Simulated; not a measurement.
TaAs$_{2}$: strain energy, fitted

TaAs$_{2}$, C2/m, a = 9.436 Å, b = 3.419 Å, c = 7.840 Å, β = 119.7°. The structure is a Materials Project entry; whether it is the stable form wasn't checked. The program: PBE, PAW, 420 eV, Γ-centred 6×10×6 mesh on 12 atoms, Gaussian smearing 0.10 eV; no spin polarisation. Series: biaxial strain in the a-b plane, c and atoms relaxed; x is the strain in per cent. y is the free energy over the unstrained cell, V0 = 18.306 Å³/atom.

| x (%) | y (meV/atom) |
| --- | --- |
| -2.0 | ? |
| -1.0 | 3.40 |
| 0.0 | 0.00 |
| 1.0 | 3.11 |
| 2.0 | 12.21 |

Problem. Fit y = c2 x² + c3 x³ to the other rows, turn c2 into a modulus, and predict the missing energy.

Solution. Least squares on the rows shown. y = 3.272 x² − 0.1109 x³. In eV per unit strain² c2 is 32.72; M is the biaxial modulus (E = M V0 ε²): 32.72 × 160.2 / (18.306) = 286 GPa. At x = -2.0 the fit asked for gives 13.98 meV/atom. The run gave 13.82 meV/atom, so the fit is 0.16 meV/atom too high, 1.2 % of the span of the series, against an rms of 0.03 meV/atom on the fitted rows. The row lies outside the fitted range. With a term in x⁴ added, a fit to the same known rows (none to spare) predicts 14.53 meV/atom, further off still.

Spin–orbit coupling is left out, which can shift energies with elements as heavy as these.

Wall time of the runs with 12 atoms in the input, where recorded: PBE single point, 38 s; PBE cell relaxation (4 runs), 4.1 to 4.8 min each. They ran on one thread of AMD EPYC 9R45 (Zen 5). Launch command: `dft run input.yaml --threads 1 --pin off --max-ram 2560MiB --backend cpu --events-out ev --progress --plain --runs-dir out`. Each time covers all that its run computed. The hosts were shared, and the program was a development build.
